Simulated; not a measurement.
# CuI (P6_3mc): a series of runs

One crystal, CuI, is run at these levels: LDA; tasks: single point, equation of state.

All numbers are computed with an electronic-structure code; they aren't measurements. Logs are shortened: lines on timing, memory, paths and dates and some standing lists are left out, and cuts for length are marked.

## (1) Starting point

Symmetry: P6_3mc, No. 186, hexagonal system. Conventional cell: a = 4.310 Å, b = 4.310 Å, c = 7.090 Å, α = 90.00°, β = 90.00°, γ = 120.00°. I (site symmetry 3m) has 4 Cu at 2.62 to 2.73 Å as nearest neighbours. Cu (site symmetry 3m) has 4 I at 2.62 to 2.73 Å as nearest neighbours.

Measurements of this composition are mostly on another form, of space group No. 216.

## (2) Single point, LDA, 26.80 Å³/atom (volume scaled by 0.94)

Contents of input.yaml:

```yaml
crystal:
  lattice:
    - [4.2220161286, 0.0, 0.0]
    - [-2.1110080643, 3.6563732225, 0.0]
    - [0.0, 0.0, 6.9452655108]
  atoms:
    - { symbol: I, position: [0.6666666667, 0.3333333333, 0.885] }
    - { symbol: I, position: [0.3333333333, 0.6666666667, 0.385] }
    - { symbol: Cu, position: [0.6666666667, 0.3333333333, 0.5] }
    - { symbol: Cu, position: [0.3333333333, 0.6666666667, 0.0] }
kpoints:
  mp_grid: { grid: [7, 7, 4] }
scf:
  occupations: { method: fermi_dirac, width: 0.05 }
hamiltonian:
  xc: lda
  pseudopotentials: { kind: all_electron, lapw: { basis_error: 0.002 } }
output:
  forces: true
  stress: true
  eigenvalues: true
```

Potentials or basis: all-electron LAPW, scalar-relativistic.

Launch:

```bash
dft run input.yaml --threads 2 --pin off --max-ram 8192MiB --backend cpu --events-out ev --progress --plain --runs-dir out
```

What it wrote:

```text
Warning: RAYON_NUM_THREADS=2 ignored (pool sized by the plan → 2); use --threads N
LAPW: plane waves up to 8.527 Å⁻¹, error target 2.0e-3 eV per atom; small_component_spin mean_spin; Cu in spheres of 1.270 Å, 19 of its electrons in bands, Dirac shells []; I in spheres of 1.295 Å, 25 of its electrons in bands, Dirac shells [] (how accurate: hamiltonian.pseudopotentials.lapw.basis_error, Limitations)
Engine: dft, x86_64-unknown-linux-gnu
Pseudopotentials: kind: all_electron
Pseudopotential: I, LAPW, valence charge 25, lapw/all_electron/scalar/gaussian/I, Koelling and Harmon's equation, gaussian nucleus
Pseudopotential: Cu, LAPW, valence charge 19, lapw/all_electron/scalar/gaussian/Cu, Koelling and Harmon's equation, gaussian nucleus
Functional definition: SPW92
  exchange = slater_x
  correlation = pw_c
Crystal: 4 atoms, lattice volume = 107.216 Å³
Basis set: ecut = 277.04612271516 eV, 1099 PW (Γ), exchange–correlation at level 2
Bands: 53, of which v1, the nominal top of the filled ones, is band 44 counted from 1 (43 counted from 0)
Symmetry: 12 space group operations
Space group: P63mc (ITA 186), of the structure as read, at distance tolerance 4.8e-5 Å
k-points: 24 of 196 (time reversal used)
Non-local potential: I, projectors of the file, none
Non-local potential: Cu, projectors of the file, none
Initial density: superposition of atomic densities (chi_scale 0.1, normalization cell, long waves kept (reshape's long-wave potential 0.00 eV rms))
Initial wavefunctions: plane waves of lowest kinetic energy (no species holds an atomic orbital)
Functional: x = slater, c = lda
iter 1 solved again at ethr=3.36e-4 eV; its pass at ethr=1.00e-1 eV (dr2=2.96e-1 eV) is discarded
SCF iter   1: F=—  HF=-476900.799544 eV  |F-HF|=—  |Δ(HF+E_count)|=         —  Δρ=1.83e-2  dr2=2.98e-1  ethr=3.36e-4  ⟨swp⟩=2.7  Hψ=8508  notcnv=0
preconditioner: auto → Resta (q_TF=auto, 2.640 Å⁻¹)  ε∞=6.7  [insulator: Δε(μ)=0.407 eV  Ē_g=9.000 eV  σ=0.050 eV  W_gap=0.96  n_scr=34 (ndim 8)  ℏωp=21.5 eV  f_vac=0.196  D(μ)=0.01/eV (n_scr^D=0)  ε∞_Penn≈6.7]
SCF iter   2: F=—  HF=-476901.592401 eV  |F-HF|=—  |Δ(HF+E_count)|=   7.93e-1  Δρ=1.40e-2  dr2=3.68e-1  ethr=3.36e-4  ⟨swp⟩=3.0  Hψ=4277  notcnv=0
SCF iter   3: F=—  HF=-476900.372179 eV  |F-HF|=—  |Δ(HF+E_count)|=    1.22e0  Δρ=8.14e-3  dr2=9.68e-2  ethr=3.36e-4  ⟨swp⟩=3.0  Hψ=4037  notcnv=0
SCF iter   4: F=—  HF=-476900.240016 eV  |F-HF|=—  |Δ(HF+E_count)|=   1.32e-1  Δρ=3.37e-3  dr2=1.15e-2  ethr=1.10e-4  ⟨swp⟩=3.0  Hψ=4053  notcnv=0
iter 5 solved again at ethr=1.20e-6 eV; its pass at ethr=1.31e-5 eV (dr2=1.05e-3 eV) is discarded
SCF iter   5: F=—  HF=-476900.228914 eV  |F-HF|=—  |Δ(HF+E_count)|=   1.11e-2  Δρ=9.12e-4  dr2=1.05e-3  ethr=1.20e-6  ⟨swp⟩=2.0  Hψ=6193  notcnv=0
SCF iter   6: F=—  HF=-476900.227654 eV  |F-HF|=—  |Δ(HF+E_count)|=   1.26e-3  Δρ=2.45e-4  dr2=1.28e-4  ethr=1.19e-6  ⟨swp⟩=2.8  Hψ=3658  notcnv=0
SCF iter   7: F=—  HF=-476900.227673 eV  |F-HF|=—  |Δ(HF+E_count)|=   1.92e-5  Δρ=1.37e-4  dr2=3.60e-5  ethr=1.46e-7  ⟨swp⟩=2.0  Hψ=3600  notcnv=0
SCF iter   8: F=—  HF=-476900.227669 eV  |F-HF|=—  |Δ(HF+E_count)|=   4.09e-6  Δρ=5.49e-5  dr2=6.46e-6  ethr=4.09e-8  ⟨swp⟩=2.0  Hψ=3600  notcnv=0
SCF iter   9: F=—  HF=-476900.227667 eV  |F-HF|=—  |Δ(HF+E_count)|=   1.90e-6  Δρ=1.42e-5  dr2=4.03e-7  ethr=7.34e-9  ⟨swp⟩=2.9  Hψ=3635  notcnv=0
SCF iter  10: F=-476900.227667 eV  HF=-476900.227667 eV  |F-HF|=7.36e-8  |Δ(HF+E_count)|=   1.52e-7  Δρ=2.01e-6  dr2=5.99e-9  ethr=4.58e-10  ⟨swp⟩=3.0  Hψ=3826  notcnv=0
SCF 1 converged in 10 iterations: F = -476900.227667 eV  dr2 = 5.99e-9
SCF converged after 10 iterations
Free energy (F): -476900.227667 eV
Harris-Foulkes:  -476900.227667 eV  (|F-HF|=7.36e-8)
Internal energy: -476900.227667 eV  (E = F + TS)
E sigma→0 (E₀):  -476900.227667 eV
Entropy (-TS):   -0.000000 eV (-0.000 meV/atom)
Fermi energy:    10.116930 eV
--- Per-component energies (eV) ---
  E_band       = -3657.009846
  E_kinetic    = 500881.157657
  E_xc         = -13104.701169
  E_electrostatic = -964676.684154  (all electrons and nuclei)
  E_smearing   = -0.000000  (= −TS)
  E_closure    = 0.000000  (closes the sum)
  E_atoms      = -476886.325328  (free atoms, spherical and without spin; not in F)
  Σ components = -476900.227667   (vs F -476900.227667, Δ=0.00e0)
  Basis errors (estimates in eV, not in F): energy 8.3e-4 per atom: plane waves 7.7e-4 (4.6e-4 summed), levels above the bands 6.4e-65, relativity 9.5e-9, radial functions 6.1e-5, core shells 2.0e-8; eigenvalues (radial functions only) 1.5e-6; not estimated: angular momenta, meshes, grids; target (lapw.basis_error) 2.0e-3; muffin-tin radii Cu 1.270 Å, I 1.295 Å
--- Forces (eV/Å), atoms counted from 1 ---
  atom   1  I      0.00000000    -0.00000000    -0.18044233
  atom   2  I      0.00000000    -0.00000000    -0.18044233
  atom   3  Cu     0.00000000     0.00000000     0.18044139
  atom   4  Cu     0.00000000     0.00000000     0.18044139
  max |Σ_I F_I| component: 1.88e-6 eV/Å
--- Stress (GPa, compression-positive) ---
       -2.470347       0.000000       0.000000
       -0.000000      -2.470347       0.000000
        0.000000       0.000000      -3.558925
  P = ⅓ Tr σ = -2.8332 GPa (-28.332 kbar)
--- Band table (eV; the first three rows and the last of 24) ---
  k-point 0: bands = ["-165.8745", "-165.8745", "-113.0694", "-113.0694", "-113.0694", "-113.0694", "-113.0632", "-113.0632", "-101.3310", "-101.3310", "-59.1941", "-59.1941", "-59.1940", "-59.1940", "-59.1742", "-59.1741", "-36.1544", "-36.1544", "-36.1544", "-36.1544", "-36.1455", "-36.1454", "-36.1432", "-36.1432", "-36.1427", "-36.1427", "-4.7360", "-4.1482", "3.8066", "5.6327", "5.6327", "5.6670", "5.6670", "5.8484", "7.3918", "7.3918", "7.5099", "7.5099", "7.5738", "8.8501", "8.8501", "9.3724", "9.5490", "9.5490", "10.6358", "11.3768", "14.3392", "14.3392", "14.4961", "15.4996", "15.4996", "17.3469", "17.4810"]
  k-point 1: bands = ["-165.8745", "-165.8745", "-113.0694", "-113.0694", "-113.0694", "-113.0694", "-113.0632", "-113.0632", "-101.3310", "-101.3310", "-59.1941", "-59.1941", "-59.1940", "-59.1940", "-59.1741", "-59.1741", "-36.1544", "-36.1544", "-36.1544", "-36.1544", "-36.1455", "-36.1455", "-36.1431", "-36.1431", "-36.1428", "-36.1428", "-4.6589", "-4.2448", "4.0841", "5.5239", "5.6348", "5.6348", "5.6590", "5.6590", "7.4141", "7.4141", "7.4983", "7.4983", "7.7147", "8.7529", "8.9399", "8.9399", "9.4334", "9.4334", "11.4232", "11.4916", "14.1997", "14.4292", "14.4292", "15.2152", "15.2152", "16.4137", "17.5746"]
  k-point 2: bands = ["-165.8745", "-165.8745", "-113.0694", "-113.0694", "-113.0694", "-113.0694", "-113.0632", "-113.0632", "-101.3310", "-101.3310", "-59.1940", "-59.1940", "-59.1940", "-59.1940", "-59.1741", "-59.1741", "-36.1544", "-36.1544", "-36.1544", "-36.1544", "-36.1455", "-36.1455", "-36.1429", "-36.1429", "-36.1429", "-36.1429", "-4.4615", "-4.4615", "4.7789", "4.7789", "5.6440", "5.6440", "5.6440", "5.6440", "7.4615", "7.4615", "7.4615", "7.4615", "8.1126", "8.1126", "9.1739", "9.1739", "9.1739", "9.1739", "11.7483", "11.7483", "14.7383", "14.7383", "14.7383", "14.7383", "14.8585", "14.8585", "18.1546"]
  k-point 23: bands = ["-165.8745", "-165.8745", "-113.0694", "-113.0694", "-113.0694", "-113.0694", "-113.0632", "-113.0632", "-101.3310", "-101.3310", "-59.1941", "-59.1941", "-59.1941", "-59.1941", "-59.1741", "-59.1741", "-36.1543", "-36.1543", "-36.1541", "-36.1541", "-36.1451", "-36.1451", "-36.1430", "-36.1430", "-36.1429", "-36.1429", "-3.9801", "-3.9801", "3.9332", "3.9332", "4.9963", "4.9963", "5.8711", "5.8711", "7.3390", "7.3390", "7.5163", "7.5163", "7.6295", "7.6295", "7.8394", "7.8394", "8.3506", "8.3506", "12.7266", "12.7266", "14.5790", "14.5790", "15.2236", "15.2236", "16.6286", "16.6286", "18.6758"]
```

Run time: 15 s. Hardware: 2 threads of Intel Xeon 6975P-C (Granite Rapids), shared host; peak memory 0.52 GiB.

Results:

```
Free energy            : -476900.2277 eV
Pressure               : -2.8 GPa
Largest force          : 0.180 eV/Å
Band gap on the k mesh : 1.09 eV, direct
```

Caveat: spin-orbit coupling is left out, which moves the levels of the heavy elements.

## (3) Single point, LDA, 27.37 Å³/atom (volume scaled by 0.96)

input.yaml, as its differences from that of step 2:

```diff
@@ -2,5 +2,5 @@
   lattice:
-    - [4.2220161286, 0.0, 0.0]
-    - [-2.1110080643, 3.6563732225, 0.0]
-    - [0.0, 0.0, 6.9452655108]
+    - [4.2517496161, 0.0, 0.0]
+    - [-2.1258748081, 3.6821231781, 0.0]
+    - [0.0, 0.0, 6.9941774428]
   atoms:
```

Potentials or basis: all-electron LAPW, scalar-relativistic.

Launch:

```bash
dft run input.yaml --threads 2 --pin off --max-ram 8192MiB --backend cpu --events-out ev --progress --plain --runs-dir out
```

Wall time 15 s (2 threads of Intel Xeon 6975P-C (Granite Rapids), shared host); peak memory 0.51 GiB.

It converged, with:

* Free energy: -476900.1813 eV
* Pressure: -3.6 GPa
* Largest force: 0.154 eV/Å
* Band gap on the k mesh: 1.03 eV, direct

Caveat: spin-orbit coupling is left out, which moves the levels of the heavy elements.

## (4) Single point, LDA, 27.94 Å³/atom (volume scaled by 0.98)

input.yaml, as its differences from that of step 3:

```diff
@@ -2,5 +2,5 @@
   lattice:
-    - [4.2517496161, 0.0, 0.0]
-    - [-2.1258748081, 3.6821231781, 0.0]
-    - [0.0, 0.0, 6.9941774428]
+    - [4.2810729539, 0.0, 0.0]
+    - [-2.140536477, 3.7075179335, 0.0]
+    - [0.0, 0.0, 7.0424146736]
   atoms:
```

Launch:

```bash
dft run input.yaml --threads 2 --pin off --max-ram 8192MiB --backend cpu --events-out ev --progress --plain --runs-dir out
```

It took 15 s on 2 threads of Intel Xeon 6975P-C (Granite Rapids), shared host; peak memory 0.51 GiB.

Results (log left out):

| Item | Value |
| --- | --- |
| Free energy | -476900.1242 eV |
| Pressure | -4.3 GPa |
| Largest force | 0.131 eV/Å |
| Band gap on the k mesh | 0.97 eV, direct |

Caveat: spin-orbit coupling is left out, which moves the levels of the heavy elements.

## (5) Single point, LDA, 28.51 Å³/atom

input.yaml, as its differences from that of step 4:

```diff
@@ -2,5 +2,5 @@
   lattice:
-    - [4.2810729539, 0.0, 0.0]
-    - [-2.140536477, 3.7075179335, 0.0]
-    - [0.0, 0.0, 7.0424146736]
+    - [4.31, 0.0, 0.0]
+    - [-2.155, 3.7325694903, 0.0]
+    - [0.0, 0.0, 7.09]
   atoms:
```

Launch:

```bash
dft run input.yaml --threads 2 --pin off --max-ram 8192MiB --backend cpu --events-out ev --progress --plain --runs-dir out
```

Run time: 15 s. Hardware: 2 threads of Intel Xeon 6975P-C (Granite Rapids), shared host; peak memory 0.5 GiB.

The run converged. Its results:

```
Free energy            : -476900.0579 eV
Pressure               : -5.0 GPa
Largest force          : 0.109 eV/Å
Band gap on the k mesh : 0.92 eV, direct
```

Caveat: spin-orbit coupling is left out, which moves the levels of the heavy elements.

## (6) Single point, LDA, 29.09 Å³/atom (volume scaled by 1.02)

input.yaml, as its differences from that of step 5:

```diff
@@ -2,5 +2,5 @@
   lattice:
-    - [4.31, 0.0, 0.0]
-    - [-2.155, 3.7325694903, 0.0]
-    - [0.0, 0.0, 7.09]
+    - [4.3385438782, 0.0, 0.0]
+    - [-2.1692719391, 3.7572892139, 0.0]
+    - [0.0, 0.0, 7.1369550108]
   atoms:
```

Potentials or basis: all-electron LAPW, scalar-relativistic.

Launch:

```bash
dft run input.yaml --threads 2 --pin off --max-ram 8192MiB --backend cpu --events-out ev --progress --plain --runs-dir out
```

It took 15 s on 2 threads of Intel Xeon 6975P-C (Granite Rapids), shared host; peak memory 0.5 GiB.

It converged, with:

| Item | Value |
| --- | --- |
| Free energy | -476899.9833 eV |
| Pressure | -5.5 GPa |
| Largest force | 0.088 eV/Å |
| Band gap on the k mesh | 0.87 eV, direct |

Caveat: spin-orbit coupling is left out, which moves the levels of the heavy elements.

## (7) Single point, LDA, 29.66 Å³/atom (volume scaled by 1.04)

input.yaml, as its differences from that of step 6:

```diff
@@ -2,5 +2,5 @@
   lattice:
-    - [4.3385438782, 0.0, 0.0]
-    - [-2.1692719391, 3.7572892139, 0.0]
-    - [0.0, 0.0, 7.1369550108]
+    - [4.3667170305, 0.0, 0.0]
+    - [-2.1833585152, 3.7816878795, 0.0]
+    - [0.0, 0.0, 7.1833001731]
   atoms:
```

Launch:

```bash
dft run input.yaml --threads 2 --pin off --max-ram 8192MiB --backend cpu --events-out ev --progress --plain --runs-dir out
```

It took 15 s on 2 threads of Intel Xeon 6975P-C (Granite Rapids), shared host; peak memory 0.5 GiB.

The run converged. Its results:

```yaml
Free_energy: -476899.9018 eV
Pressure: -5.9 GPa
Largest_force: 0.070 eV/Å
Band_gap_on_the_k_mesh: 0.83 eV, direct
```

Caveat: spin-orbit coupling is left out, which moves the levels of the heavy elements.

## (8) Single point, LDA, 30.23 Å³/atom (volume scaled by 1.06)

input.yaml, as its differences from that of step 7:

```diff
@@ -2,5 +2,5 @@
   lattice:
-    - [4.3667170305, 0.0, 0.0]
-    - [-2.1833585152, 3.7816878795, 0.0]
-    - [0.0, 0.0, 7.1833001731]
+    - [4.3945312646, 0.0, 0.0]
+    - [-2.1972656323, 3.8057757129, 0.0]
+    - [0.0, 0.0, 7.229054911]
   atoms:
```

Launch:

```bash
dft run input.yaml --threads 2 --pin off --max-ram 8192MiB --backend cpu --events-out ev --progress --plain --runs-dir out
```

It took 14 s on 2 threads of Intel Xeon 6975P-C (Granite Rapids), shared host; peak memory 0.5 GiB.

The run converged. Its results:

| Property | Result |
| --- | --- |
| Free energy | -476899.8144 eV |
| Pressure | -6.3 GPa |
| Largest force | 0.053 eV/Å |
| Band gap on the k mesh | 0.79 eV, direct |

Caveat: spin-orbit coupling is left out, which moves the levels of the heavy elements.

## (9) Equation of state, LDA

Potentials or basis: all-electron LAPW, scalar-relativistic.

This step only gathers the single runs of the series.

Results:

| Property | Result |
| --- | --- |
| Equilibrium volume | 25.26 Å³/atom (rough: see the caveat) |
| Bulk modulus at fixed shape and positions | 56 GPa (rough) |

Energy against volume, from the lowest point:
```csv
volume (Å³/atom),energy (meV/atom)
26.804,0.00
27.374,11.59
27.945,25.87
28.515,42.45
29.085,61.08
29.655,81.46
30.226,103.33
```

Caveat: the minimum lies near or beyond the end of the volumes run; the cell was scaled at fixed shape and fractional positions, which overstates the stiffness of a crystal with free parameters, most of all of layers and chains; the run has no spin polarisation.
